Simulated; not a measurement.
**AgAsSe₂: what symmetry allows forces and stress to be**

```yaml
crystal:
  lattice:
    - [2.04150, 1.17866, 6.87968]
    - [-2.04150, 1.17866, 6.87968]
    - [0.00000, -2.35732, 6.87968]
  atoms:
    - { symbol: Ag, position: [0.50000, 0.50000, 0.50000] }
    - { symbol: As, position: [0.00000, 0.00000, 0.00000] }
    - { symbol: Se, position: [0.27735, 0.27735, 0.27735] }
    - { symbol: Se, position: [0.72265, 0.72265, 0.72265] }
```

Level of theory: DFT PBEsol, scalar-relativistic, plane waves, PAW.

Plane waves to 420 eV, a k mesh through Γ of 12×12×12 on the computed 4-atom cell and Gaussian smearing (0.10 eV); no spin polarisation.

This distorted cell has space group R-3m, with 12 operations.

**Question.** Without a calculation: in which directions can each atom feel a force?

**Answer.** A force must be left unchanged by every operation that keeps its atom in place, so it lies in the space that those operations leave fixed. Atoms that the group maps onto each other feel forces of one size.
```
atom site symmetry operations at the site equivalent to atom allowed force (Cartesian)
 Ag1            -3m                      12                   1                       none
 As2            -3m                      12                   2                       none
 Se3             3m                       6                   3   along (0.00, 0.00, 1.00)
 Se4             3m                       6                   3   along (0.00, 0.00, 1.00)
```

That leaves 1 independent force component of 12. A relaxation in this cell that keeps the symmetry moves the atoms in these directions alone.

**Question.** And the stress tensor?

**Answer.** It must be invariant under the point group, which leaves 2 independent components: yz, xz, xy vanish; xx = yy.

**Question.** Do the computed values obey this?

**Answer.** Yes. Forces (eV/Å):
```
Ag1  0.000  0.000  0.000
As2  0.000  0.000  0.000
Se3  0.000  0.000 -2.242
Se4  0.000  0.000  2.242
```

Stress (GPa, compression positive, xx yy zz yz xz xy): -2.12 -2.12 -1.70 0.00 0.00 0.00. The program imposes the same operations on density, forces and stress, so this confirms the analysis and is no independent test of the calculation.

The PBEsol single point behind this (4 atoms in its input) took 38 s of wall time on one thread (processor not recorded). The program was a development build.
